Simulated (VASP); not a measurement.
Crystal: VS2.

```
V S
1.0
     3.26967    0.00000    0.00000
    -1.63483    2.83161    0.00000
     0.00000    0.00000    5.93307
V S
1 2
Cartesian
  0.0000 0.0000 0.0000
  0.0000 1.8877 1.4202
  1.6348 0.9439 4.5128
```

The cell is a database's computed one.

| Quantity | Value |
| --- | --- |
| Program | VASP 6.6.1 |
| Task | relaxation of cell and atoms |
| Functional | BLYP |
| Dispersion | D3 |
| Potentials or basis | VASP PAW PBE potentials, release 64 (V_sv, S) |
| Cutoff | 600 eV |
| k mesh | 7 × 7 × 4 |
| Occupations | fermi-dirac, width 0.05 eV |
| Spin | collinear spin, ferromagnetic start |
| Starting moments | [2.0, 0.0, 0.0] μB |

At the start: pressure 2.3 GPa; volume 18.31 Å³/atom.

Problem. How do energy, volume and symmetry change on relaxing?

Solution. Over 11 steps the energy falls by 6.0 meV/atom and the volume is 18.18 Å³/atom (-0.7 %); space group P-3m1 (No. 164, to 0.05 Å); moment 0.69 μB per cell.

Step by step:
```tsv
step	energy change (eV)	largest force (eV/Å)	pressure (GPa)	volume (Å³)
1	0.0000	0.5088	2.28	54.93
2	0.0015	0.3269	-2.93	57.02
3	-0.0133	0.0890	-0.43	55.93
4	-0.0133	0.0973	-0.33	55.91
5	-0.0145	0.0769	-0.26	55.67
6	-0.0161	0.0155	0.02	54.95
7	-0.0171	0.0214	0.04	54.82
8	-0.0180	0.0354	0.15	54.43
9	-0.0180	0.0330	0.14	54.50
10	-0.0175	0.0803	-0.54	54.68
11	-0.0181	0.0063	-0.04	54.54
```

Final structure:
```cif
data_structure
_symmetry_space_group_name_H-M 'P 1'
_symmetry_Int_Tables_number 1
_cell_length_a 3.2793
_cell_length_b 3.2793
_cell_length_c 5.8564
_cell_angle_alpha 90.000
_cell_angle_beta 90.000
_cell_angle_gamma 120.000
_cell_volume 54.54
loop_
_atom_site_label
_atom_site_type_symbol
_atom_site_fract_x
_atom_site_fract_y
_atom_site_fract_z
_atom_site_occupancy
V1 V 0.00000 0.00000 0.00000 1
S1 S 0.33333 0.66667 0.24708 1
S2 S 0.66667 0.33333 0.75292 1
```

Caveat: the PAW data sets were made with another functional, which shifts forces and pressure a little.

Run time: the BLYP+D3 cell relaxation behind this (3 atoms in its input) took 13 min (wall time) on one MPI rank of Intel Xeon Platinum 8175M (Skylake/Cascade Lake). The command was `mpirun -np 1 vasp_std > vasp.out`. The host was shared with other jobs.
